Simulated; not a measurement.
**Na3PSe4: where the heat goes in a short trajectory**

These are results of DFT PBE, scalar-relativistic, plane waves, PAW, not measurements. Settings: plane waves to 420 eV, k-mesh 2×2×2 (shifted by 0.5, 0.5, 0.5 steps), Fermi–Dirac smearing 0.02 eV. The mesh is coarse. No spin polarisation.

16 atoms start on the lattice sites below (V = 384.9 Å³, 1.00 times the source cell's; static pressure 1.64 GPa, largest force component 0.14 eV/Å) with velocities drawn for 200 K; constant energy, fixed cell, 41 steps of 6 fs.

```yaml
crystal:
  lattice:
    - [7.27400, 0.00000, 0.00000]
    - [0.00000, 7.27400, 0.00000]
    - [0.00000, 0.00000, 7.27400]
  atoms:
    - { symbol: Na, position: [0.50000, 0.00000, 0.00000] }
    - { symbol: Na, position: [0.00000, 0.50000, 0.50000] }
    - { symbol: Na, position: [0.00000, 0.50000, 0.00000] }
    - { symbol: Na, position: [0.50000, 0.00000, 0.50000] }
    - { symbol: Na, position: [0.00000, 0.00000, 0.50000] }
    - { symbol: Na, position: [0.50000, 0.50000, 0.00000] }
    - { symbol: P, position: [0.00000, 0.00000, 0.00000] }
    - { symbol: P, position: [0.50000, 0.50000, 0.50000] }
    - { symbol: Se, position: [0.82359, 0.17641, 0.17641] }
    - { symbol: Se, position: [0.32359, 0.67641, 0.67641] }
    - { symbol: Se, position: [0.17641, 0.82359, 0.17641] }
    - { symbol: Se, position: [0.67641, 0.32359, 0.67641] }
    - { symbol: Se, position: [0.17641, 0.17641, 0.82359] }
    - { symbol: Se, position: [0.67641, 0.67641, 0.32359] }
    - { symbol: Se, position: [0.32359, 0.32359, 0.32359] }
    - { symbol: Se, position: [0.82359, 0.82359, 0.82359] }
```

| t (fs) | T (K) | kinetic energy (meV/atom) | potential energy over the first frame (meV/atom) | P with the kinetic part (GPa) |
| --- | --- | --- | --- | --- |
| 0.0 | 200 | 24.2 | 0.0 | 1.75 |
| 18.0 | 144 | 17.4 | 7.0 | 1.95 |
| 36.0 | 108 | 13.1 | 11.2 | 1.77 |
| 54.0 | 89 | 10.7 | 13.7 | 1.36 |
| 72.0 | 114 | 13.8 | 10.5 | 0.88 |
| 90.0 | 118 | 14.3 | 10.0 | 0.68 |
| 108.0 | 86 | 10.4 | 14.0 | 0.93 |
| 126.0 | 86 | 10.4 | 13.9 | 1.40 |
| 144.0 | 78 | 9.4 | 15.0 | 1.87 |
| 162.0 | 104 | 12.6 | 11.7 | 2.08 |
| 180.0 | 102 | 12.4 | 12.0 | 2.02 |
| 198.0 | 116 | 14.1 | 10.3 | 1.60 |
| 216.0 | 119 | 14.4 | 9.9 | 1.08 |
| 234.0 | 119 | 14.4 | 9.9 | 0.76 |

T counts 3N − 3 degrees of freedom. Means over every step of the second half, not only the rows shown: T = 106 K, kinetic energy 12.8 meV/atom, potential energy 11.6 meV/atom, P = 1.52 GPa.

Q: Does the potential energy follow equipartition for harmonic vibrations?

A: In a harmonic crystal each vibration holds as much potential as kinetic energy on average, here 12.8 meV/atom. The run has 11.6, a ratio of 0.90. That is near one, as for a crystal vibrating about its sites. At constant energy a start from the lattice sites hands about half of the kinetic energy to the potential, so T should settle near 100 K. The time step adds a little: a Verlet scheme lowers a mode's mean kinetic energy against its potential energy by the factor 1 − (ωΔt)²/4. So short a run gives a rough mean.

Q: Split the rise of pressure into the kinetic part and the rest. Can a thermal Grüneisen parameter be estimated?

A: The program counts the kinetic part as N k_B T/V = 0.06 GPa. The pressure lies -0.12 GPa over the static one in all, so the forces add -0.18 GPa. For a harmonic mode with ω ∝ V^(−γ) and an amplitude that scales with the cell, the forces add (2γ − 2/3)U/V, which needs no equipartition; when U equals the kinetic energy K, this and the kinetic part 2K/(3V) sum to the Mie–Grüneisen γE_th/V. With U = N × 11.6 meV, γ = 1/3 + V ΔP_forces/(2U) = -0.81, for harmonic vibrations a mean over the modes weighted by their potential energy, for uniform scaling of the cell (in a layered or otherwise anisotropic crystal this differs from γ under hydrostatic pressure). Most solids fall between 1 and 3, and tetrahedral, framework and layered ones often lower; anharmonic motion and pressure swings in a cell of 16 atoms make this value uncertain by tenths or more. The mean pressure differs by 0.7 GPa between the two halves of this window, worth 4.6 in γ, so slow motion isn't averaged out and the value is a rough guess.

Wall-clock times with 16 atoms in the input: PBE single point, 2.6 s; PBE dynamics run, 70 s. They ran on 4 threads (processor not recorded). Launch command: `dft run input.yaml --threads 4 --pin off --max-ram 5120MiB --backend cpu --events-out ev --progress --plain --runs-dir out`. This isn't a like-for-like benchmark. The program was a development build.
